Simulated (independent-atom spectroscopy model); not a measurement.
**Ion backscattering of RbYS₂**

Material: RbYS₂, density 3.675 g/cm³ (from a cell in the Crystallography Open Database). Calculated for a thin film: kinematic factor at the mean atomic weight, Rutherford cross section in the laboratory frame with L'Ecuyer screening, area = atoms × cross section. Energy loss, isotope splitting and nuclear resonances are left out, resolution is ideal, and atoms about as light as the ion give no peak.

Conditions: 0.2 MeV ¹H ions, scattering angle 120°.

```
energy (keV)  assignment  relative intensity  kinematic factor  cross section (b/sr)
       182.0           S                34.4            0.9100                  14.6
       193.1          Rb                90.2            0.9653                  76.4
       193.3           Y               100.0            0.9666                  84.7
```
